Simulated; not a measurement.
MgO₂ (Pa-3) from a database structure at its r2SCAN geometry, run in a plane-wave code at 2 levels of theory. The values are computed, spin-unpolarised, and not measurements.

The HSE06 input:
```yaml
crystal:
  lattice:
    - [4.833988168, 0.0, 0.0]
    - [0.0, 4.833988168, 0.0]
    - [0.0, 0.0, 4.833988168]
  atoms:
    - { symbol: Mg, position: [0.0, 0.5, 0.5] }
    - { symbol: Mg, position: [0.5, 0.5, 0.0] }
    - { symbol: Mg, position: [0.5, 0.0, 0.5] }
    - { symbol: Mg, position: [0.0, 0.0, 0.0] }
    - { symbol: O, position: [0.4111601936, 0.0888398064, 0.9111601936] }
    - { symbol: O, position: [0.0888398064, 0.9111601936, 0.4111601936] }
    - { symbol: O, position: [0.9111601936, 0.4111601936, 0.0888398064] }
    - { symbol: O, position: [0.5888398064, 0.5888398064, 0.5888398064] }
    - { symbol: O, position: [0.4111601936, 0.4111601936, 0.4111601936] }
    - { symbol: O, position: [0.0888398064, 0.5888398064, 0.9111601936] }
    - { symbol: O, position: [0.9111601936, 0.0888398064, 0.5888398064] }
    - { symbol: O, position: [0.5888398064, 0.9111601936, 0.0888398064] }
kpoints:
  mp_grid: { grid: [4, 4, 4] }
  band_path:
    path:
      - [0.0, 0.0, 0.0]
      - [0.0, 0.5, 0.0]
      - [0.5, 0.5, 0.0]
      - [0.5, 0.5, 0.5]
      - [0.5, 0.0, 0.0]
      - [-0.020833, 0.0, 0.0]
      - [0.229167, 0.234375, 0.234375]
      - [0.0, 0.4, 0.0]
    npoints: 1
hamiltonian:
  xc: hse06
scf:
  occupations: { method: fixed }
  n_extra_bands: 7
output:
  forces: true
  stress: true
  eigenvalues: true
  write_density: true
  write_potential: true
  elf: true
  volumetric_format: npy
```

Main results, then, where recorded, the levels near the gap in eV from the Fermi energy (columns number the bands from 0), one row a point of the path (Γ, X, M, R, X₁, Γ–X (0.04), (0.229, 0.234, 0.234), Γ–X (0.80)):
```
Crystal: 12 atoms, lattice volume = 112.958 Å³
Symmetry: 24 space group operations
Space group: Pa-3 (ITA 205)
```
```
Basis set: ecut = 420 eV, 2205 PW (Γ)
k-points: 11 of 64
Exchange kernel: α = 0.2500, screened, ω = 0.2079 Å⁻¹, Wigner–Seitz truncation, v(0) = 1044.6496 eV·Å³, q-mesh 4×4×4
hybrid outer 1: dexx = +2.850e-2 eV, tail = 2.01e-4 eV
hybrid outer 2: dexx = +1.697e-6 eV, tail = 8.90e-8 eV, Δε = 3.07e-3 eV, ΔF = 7.41e-3 eV/Å
hybrid outer 3: dexx = +1.091e-9 eV, tail = 7.56e-10 eV, Δε = 8.72e-5 eV, ΔF = 1.73e-5 eV/Å
hybrid SCF converged: 3 outer / 13 inner (+3 warm-up)
Free energy (F): -12234.383458 eV
Fermi energy:    5.637334 eV
--- Forces (eV/Å), atoms counted from 1 ---
  atom   1  Mg      0.00000      0.00000      0.00000
  atom   2  Mg      0.00000      0.00000      0.00000
  atom   3  Mg      0.00000      0.00000      0.00000
  atom   4  Mg      0.00000      0.00000      0.00000
  atom   5  O       0.42640    -0.42640      0.42640
  atom   6  O     -0.42640      0.42640      0.42640
  atom   7  O       0.42640      0.42640    -0.42640
  atom   8  O     -0.42640    -0.42640    -0.42640
  atom   9  O       0.42640      0.42640      0.42640
  atom  10  O     -0.42640    -0.42640      0.42640
  atom  11  O       0.42640    -0.42640    -0.42640
  atom  12  O     -0.42640      0.42640    -0.42640
--- Stress (GPa, compression-positive) ---
       -1.293267       0.000000       0.000000
        0.000000      -1.293267       0.000000
        0.000000       0.000000      -1.293267
  P = ⅓ Tr σ = -1.2933 GPa (-12.933 kbar)
```
```tsv
band_41	band_42	band_43	band_44	band_45	band_46
-0.499	0.000	0.000	7.212	7.212	7.212
-0.727	-0.124	-0.124	6.454	6.454	7.055
-0.510	-0.510	-0.510	6.746	6.746	6.746
-0.585	-0.585	-0.585	7.148	7.148	7.148
-0.727	-0.124	-0.124	6.454	6.454	7.055
-0.498	-0.001	0.000	7.203	7.210	7.211
-0.454	-0.253	-0.250	6.354	6.980	6.984
-0.571	-0.202	-0.069	6.417	6.595	7.052
```

The HSE06 gap is indirect, 6.35 eV (Γ to k = (0.229, 0.234, 0.234)), below the direct gap of 6.49 eV at Γ–X (0.80 of the way from Γ).

Question: Another run on the same cell gave
```
Basis set: ecut = 420 eV, 2205 PW (Γ)
k-points: 11 of 64
hybrid outer 1: dexx = +3.673e-2 eV, tail = 2.79e-4 eV
hybrid outer 2: dexx = +3.327e-6 eV, tail = 1.30e-7 eV, Δε = 4.17e-3 eV, ΔF = 7.80e-3 eV/Å
hybrid outer 3: dexx = +1.816e-9 eV, tail = 7.28e-10 eV, Δε = 6.83e-5 eV, ΔF = 1.53e-5 eV/Å
hybrid SCF converged: 3 outer / 14 inner (+3 warm-up)
Free energy (F): -12235.732794 eV
Fermi energy:    5.224860 eV
--- Forces (eV/Å), atoms counted from 1 ---
  atom   1  Mg      0.00000      0.00000      0.00000
  atom   2  Mg      0.00000      0.00000      0.00000
  atom   3  Mg      0.00000      0.00000      0.00000
  atom   4  Mg      0.00000      0.00000      0.00000
  atom   5  O       0.42633    -0.42633      0.42633
  atom   6  O     -0.42633      0.42633      0.42633
  atom   7  O       0.42633      0.42633    -0.42633
  atom   8  O     -0.42633    -0.42633    -0.42633
  atom   9  O       0.42633      0.42633      0.42633
  atom  10  O     -0.42633    -0.42633      0.42633
  atom  11  O       0.42633    -0.42633    -0.42633
  atom  12  O     -0.42633      0.42633    -0.42633
--- Stress (GPa, compression-positive) ---
       -1.351108       0.000000       0.000000
        0.000000      -1.351108       0.000000
        0.000000       0.000000      -1.351108
  P = ⅓ Tr σ = -1.3511 GPa (-13.511 kbar)
```
```tsv
band_41	band_42	band_43	band_44	band_45	band_46
-0.503	0.000	0.000	8.012	8.012	8.012
-0.732	-0.124	-0.124	7.240	7.240	7.852
-0.511	-0.511	-0.511	7.538	7.538	7.538
-0.588	-0.588	-0.588	7.948	7.948	7.948
-0.732	-0.124	-0.124	7.240	7.240	7.852
-0.501	-0.001	0.000	8.003	8.010	8.012
-0.456	-0.254	-0.251	7.138	7.777	7.781
-0.574	-0.202	-0.068	7.201	7.384	7.849
```
Which level of theory gave it?

Answer: It is PBE0, judged by the exchange loop and the size of the gap (a near hybrid could fit too), on 4×4×4; the blocks that differ from the first input, but for the band path:
```yaml
hamiltonian:
  xc: pbe0
```
With PBE0 the valence top lies at Γ and the conduction bottom at k = (0.229, 0.234, 0.234), 7.14 eV higher; the smallest vertical gap, at Γ–X (0.80 of the way from Γ), is 7.27 eV. With the atoms held, the mean pressure is -1.4 GPa (compression positive). The stress of a hybrid is loosely converged here.

Totals of different functionals can't be compared.

The meshes of the hybrids are coarse, so their gaps aren't converged to the digits shown.

Wall time of the runs with 12 atoms in the input: PBE band structure, 13 s; PBE relaxation, 61 s; r2SCAN relaxation, 63 s; PBE0 single point, 7.4 min; HSE06 single point, 7.9 min. They ran on 4 threads of Intel Xeon at 2.5 GHz (Skylake/Cascade Lake). Launch command: `dft run input.yaml --threads 4 --pin off --max-ram 7372MiB --backend cpu --events-out ev --progress --plain --runs-dir out`. Each time covers all that its run computed. The hosts were shared, so the times are rough. The program was a development build.
